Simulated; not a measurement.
Runs of the program on Se. The structure is trigonal, space group P3_121 (No. 152). The conventional cell has a = 4.366 Å, b = 4.366 Å, c = 4.954 Å, α = 90.00°, β = 90.00°, γ = 120.00°. Se (site symmetry 2) is surrounded by 2 Se at 2.37 Å.

```csv
task,level,cell,cutoff (eV),basis error allowed,gap on the mesh (eV),pressure (GPa),largest force (eV/Å)
band structure,LDA,as given,299,0.002 eV/atom,1.10,-1.3,(b)
single point,PBEsol,"atoms moved at random, drawn with an rms of 0.05 Å",339,0.001 eV/atom,0.86,0.0,0.56
single point,PBEsol,as given,326,0.001 eV/atom,1.14,0.2,0.28
band structure,r2SCAN,as given,299,0.002 eV/atom,1.47,(a),0.06
band structure,PBEsol,as given,299,0.002 eV/atom,1.14,0.2,0.28
```

Alike in all rows: potentials or basis all-electron LAPW, scalar-relativistic; no spin polarisation; k mesh 7 × 7 × 6; smearing fermi-dirac 0.05 eV.

Q: Fill in the values left out.

A: (a) 1.4; (b) 0.21.

Caveats: the mesh misses the band edges, which the band path finds closer together (some runs); an odd mesh through Γ misses points on the zone boundary, where band edges often lie (some runs).

A k mesh can miss the band edges, and the runs leave out spin-orbit coupling on Se.

Wall-clock times with 3 atoms in the input: LDA band structure, 50 s; PBEsol band structure, 55 s; r2SCAN band structure, 62 s; PBEsol single point (2 runs), 34 s to 2.3 min each. They ran on 2 threads of AMD EPYC 7R43 (Zen 3). Each time covers all that its run computed. The hosts were shared, and the program was a development build.
